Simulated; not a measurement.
## Random displacements in Ta2Si

The calculation used DFT PBEsol, scalar-relativistic, plane waves, PAW. Cutoff 420 eV, Γ-centred 12×12×12 k-points, Gaussian smearing of 0.15 eV. Spin–orbit coupling is left out, which can shift energies with elements as heavy as these. No spin polarisation. Energies are free energies at this smearing, counted from the undisturbed cell; pressure is positive in compression.

The starting cell (relaxed at this level; it needn't be the usual structure):

```yaml
crystal:
  lattice:
    - [-3.06838, 3.06838, 2.51990]
    - [3.06838, -3.06838, 2.51990]
    - [3.06838, 3.06838, -2.51990]
  atoms:
    - { symbol: Ta, position: [0.66307, 0.83693, 0.50000] }
    - { symbol: Ta, position: [0.83693, 0.33693, 0.17387] }
    - { symbol: Ta, position: [0.33693, 0.16307, 0.50000] }
    - { symbol: Ta, position: [0.16307, 0.66307, 0.82613] }
    - { symbol: Si, position: [0.25000, 0.25000, 0.00000] }
    - { symbol: Si, position: [0.75000, 0.75000, 0.00000] }
```

The atoms are displaced (Å, in the unstrained cell):

| atom | ux | uy | uz |
| --- | --- | --- | --- |
| Ta1 | -0.020 | 0.031 | 0.074 |
| Ta2 | -0.008 | -0.097 | -0.052 |
| Ta3 | 0.037 | 0.017 | 0.059 |
| Ta4 | 0.015 | 0.010 | -0.032 |
| Si5 | -0.003 | 0.018 | -0.050 |
| Si6 | -0.021 | 0.021 | 0.001 |

Strain (Voigt, engineering shear): (0.0116, -0.0080, -0.0077, 0.0201, 0.0006, 0.0086).

Problem. What are the energy change, the stress and the forces?

Solution. ΔE = 49.2 meV/atom; stress (xx, yy, zz, yz, xz, xy; compression positive) (-1.45, 5.23, 4.50, -2.81, 0.08, -1.81) GPa.
| atom | Fx (eV/Å) | Fy | Fz |
| --- | --- | --- | --- |
| Ta1 | 0.03 | -0.72 | -0.99 |
| Ta2 | -0.21 | 1.96 | 0.63 |
| Ta3 | -0.40 | 0.18 | -1.08 |
| Ta4 | -0.76 | -0.34 | 0.73 |
| Si5 | 0.58 | -0.53 | 0.46 |
| Si6 | 0.75 | -0.56 | 0.25 |

Cost: 1 run of about 1.3 core-minutes, on AMD EPYC 9R45 (Zen 5) (shared hosts).